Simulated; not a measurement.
## PbO (Litharge): the effect of functional

The system is PbO (Litharge).

```xyz
4
Lattice="3.9361 0.0000 0.0000 0.0000 3.9361 0.0000 0.0000 0.0000 4.9423" Properties=species:S:1:pos:R:3 pbc="T T T"
Pb    1.9680    0.0000    3.7561
Pb    0.0000    1.9680    1.1861
O     1.9680    1.9680    0.0000
O     0.0000    0.0000    0.0000
```

The cell isn't the ideal one: volume scaled by 0.96.

Alike in all runs:

```yaml
Program: an electronic-structure code
Task: single point
Potentials_or_basis: all-electron LAPW, scalar-relativistic
Cutoff: 303 eV (chosen from the basis error)
Basis_error_allowed: 0.002 eV/atom
k_mesh: 7 × 7 × 6
Occupations: fermi-dirac, width 0.05 eV
Spin: no spin polarisation
```

```tsv
functional	gap on the mesh (eV)	pressure (GPa)	largest force (eV/Å)
LDA	1.32	-0.2	0.06
PBEsol	?	?	?
r2SCAN	1.64	3.5	0.16
```

Problem. What does the run with functional PBEsol give?

Solution. gap on the mesh 1.29 eV; pressure 2.7 GPa; largest force 0.22 eV/Å.

Caveats: spin-orbit coupling is left out, which as a rule narrows the gap of such compounds by several tenths of an eV; an odd mesh through Γ misses points on the zone boundary, where band edges often lie.

Wall-clock times with 4 atoms in the input: LDA single point, 33 s on 2 threads of Arm Neoverse V2; PBEsol single point, 37 s on 2 threads of Arm Neoverse V1; r2SCAN single point, 38 s on 2 threads of Arm Neoverse V2. Each time covers all that its run computed. The hosts were shared with other jobs. The program was a development build.
